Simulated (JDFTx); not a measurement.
The system is Li2S.

```
CELL_PARAMETERS angstrom
0.00000 2.84450 2.84450
2.84450 0.00000 2.84450
2.84450 2.84450 0.00000
ATOMIC_POSITIONS crystal
S 0.00000 0.00000 0.00000
Li 0.75000 0.75000 0.75000
Li 0.25000 0.25000 0.25000
```

| Property | Result |
| --- | --- |
| Program | JDFTx 1.7.0 (patched build) |
| Task | relaxation of cell and atoms |
| Functional | BLYP |
| Potentials or basis | PseudoDojo-SR-PBE-0.5-standard with smoothed tails |
| Cutoff | 1007 eV |
| Density cutoff | 8055 eV |
| k mesh | 8 × 8 × 8 |
| Occupations | fermi-dirac, width 0.05 eV |
| Spin | no spin polarisation |

At the start: pressure 1.8 GPa; volume 15.34 Å³/atom.

Q: How do energy, volume and symmetry change on relaxing?

A: Over 5 steps the energy falls by 3.4 meV/atom and the volume is 15.99 Å³/atom (+4.2 %); space group Fm-3m (No. 225, to 0.05 Å).

The path:
```
step  energy change (eV)  largest force (eV/Å)  pressure (GPa)  volume (Å³)
   1              0.0000                0.0000            1.75        46.03
   2             -0.0038                0.0000            1.37        46.42
   3             -0.0103                0.0000            0.07        47.89
   4             -0.0103                0.0000            0.00        47.97
   5             -0.0103                0.0000            0.00        47.98
```

Final structure:
```cif
data_structure
_symmetry_space_group_name_H-M 'P 1'
_symmetry_Int_Tables_number 1
_cell_length_a 4.0786
_cell_length_b 4.0786
_cell_length_c 4.0786
_cell_angle_alpha 60.000
_cell_angle_beta 60.000
_cell_angle_gamma 60.000
_cell_volume 47.98
loop_
_atom_site_label
_atom_site_type_symbol
_atom_site_fract_x
_atom_site_fract_y
_atom_site_fract_z
_atom_site_occupancy
S1 S 0.00000 0.00000 0.00000 1
Li1 Li 0.75000 0.75000 0.75000 1
Li2 Li 0.25000 0.25000 0.25000 1
```

Caveat: the potentials were made for another functional, which shifts forces and pressure.

The BLYP cell relaxation behind this (3 atoms in its input) needed 3.3 min (wall time) on one thread of Arm Neoverse V2. Launch command: `jdftx -c 1 -i Li2S.in -o Li2S.out`. The host was shared with other jobs, which can slow a run.
